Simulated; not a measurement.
**Two inputs for BaBiO3**

Cell: a structure deposited in the COD.

Space group C2/m (No. 12); a = 10.6206, b = 6.1322, c = 6.1851 Å, β = 125.39°.

| site | Wyckoff | site symmetry | x | y | z |
| --- | --- | --- | --- | --- | --- |
| Ba | 4i | m | 0.2490 | 0.0000 | 0.7456 |
| Bi3 | 2a | 2/m | 0.0000 | 0.0000 | 0.0000 |
| Bi4 | 2d | 2/m | 0.5000 | 0.0000 | 0.5000 |
| O5 | 4i | m | 0.2611 | 0.0000 | 0.1947 |
| O7 | 8j | 1 | 0.4645 | 0.7580 | 0.7022 |

One atom of each set is listed; the run and its k-mesh use a cell of 10 atoms with edges of 6.13, 6.13, 6.19 Å.

Reference run. Method: Kohn–Sham DFT, PBE, plane waves and PAW, scalar-relativistic, 420 eV cutoff, Γ-centred 9×9×9 k-points, Fermi–Dirac smearing 0.05 eV.

**Question.** The input is changed as follows: `kpoints.mp_grid.grid`: [9, 9, 9] → [14, 14, 14]; `hamiltonian.xc`: pbe → r2scan. What happens to V_zz (10²¹ V/m²) and η?

**Answer.** 

```csv
site,V_zz reference,η reference,V_zz changed,η changed
Ba,-5.47,0.57,-5.66,0.57
Bi3,-1.08,0.83,-1.12,0.67
Bi4,-0.74,0.35,-0.77,0.36
O5,10.33,0.05,10.55,0.06
O7,10.32,0.00,10.53,0.00
```

The largest change of V_zz is on O5, from 10.33 to 10.55. In per cent, |V_zz| changes by +4 on Ba, +3 to +4 on Bi, +2 on O (all sites that start above 0.5). Where |V_zz| stays above 0.1, η moves most on Bi3, from 0.83 to 0.67. The cutoff that the program takes moves with it, from 420 to 500 eV. SCF iterations: 6 and 8.

On the reference run: At this cell the principal stresses reach 5 GPa in size with PBE, which can matter for small gradients. The largest force is 0.4 eV/Å, so the atoms aren't at the calculated equilibrium and relaxing them would move these values. Spin–orbit coupling is left out, which by the program's warning shifts gradients at and beside heavy atoms such as Bi by some per cent, and by up to a factor of two. With a gap of 0.3 eV under a smearing of 0.05 eV the band edges are partly filled, so small gradients can hang on the smearing and the k-mesh.

Time and hardware: of two timed runs behind this (inputs of 10 atoms), the shorter took 17 s of wall time and the longer 1.8 min, on 4 threads of Intel Xeon 6975P-C (Granite Rapids). Launch command: `dft run input.yaml --threads 4 --pin off --max-ram 10240MiB --backend cpu --events-out ev --progress --plain --runs-dir out`. The hosts were shared, so the times are rough. The program was a development build.
